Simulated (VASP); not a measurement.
The system is TiRh.

```
Rh Ti
1.0
     2.98800    0.00000    0.00000
     0.00000    2.98800    0.00000
     0.00000    0.00000    3.35000
Rh Ti
1 1
Direct
  0.00000 0.00000 0.00000
  0.50000 0.50000 0.50000
```

| Property | Result |
| --- | --- |
| Program | VASP 6.6.1 |
| Task | relaxation of cell and atoms |
| Functional | r2SCAN |
| Potentials or basis | VASP PAW PBE potentials, release 64 (Rh_pv, Ti_sv) |
| Cutoff | 600 eV |
| k mesh | 8 × 8 × 8 |
| Occupations | fermi-dirac, width 0.05 eV |
| Spin | no spin polarisation |

At the start: pressure -2.3 GPa; volume 14.95 Å³/atom.

Q: Where does the relaxation end?

A: Over 9 steps the energy falls by 7.2 meV/atom and the volume is 14.79 Å³/atom (-1.1 %); space group P4/mmm (No. 123, to 0.05 Å).

The path:
```tsv
step	energy change (eV)	largest force (eV/Å)	pressure (GPa)	volume (Å³)
1	0.0000	0.0000	-2.32	29.91
2	0.0011	0.0000	4.39	28.98
3	-0.0042	0.0000	0.81	29.47
4	-0.0097	0.0000	0.76	29.46
5	-0.0103	0.0000	1.03	29.42
6	-0.0141	0.0000	0.91	29.45
7	-0.0141	0.0000	0.91	29.45
8	-0.0126	0.0000	-2.01	29.87
9	-0.0144	0.0000	0.03	29.57
```

Final structure:
```cif
data_structure
_symmetry_space_group_name_H-M 'P 1'
_symmetry_Int_Tables_number 1
_cell_length_a 2.9302
_cell_length_b 2.9302
_cell_length_c 3.4442
_cell_angle_alpha 90.000
_cell_angle_beta 90.000
_cell_angle_gamma 90.000
_cell_volume 29.57
loop_
_atom_site_label
_atom_site_type_symbol
_atom_site_fract_x
_atom_site_fract_y
_atom_site_fract_z
_atom_site_occupancy
Rh1 Rh 0.00000 0.00000 0.00000 1
Ti1 Ti 0.50000 0.50000 0.50000 1
```

Caveat: the PAW data sets were made with another functional, which shifts forces and pressure a little.

The r2SCAN cell relaxation behind this (2 atoms in its input) needed 5.6 min on one MPI rank of Intel Xeon 6975P-C (Granite Rapids). Launch command: `mpirun -np 1 vasp_std > vasp.out`. The host was shared, so the time is rough.
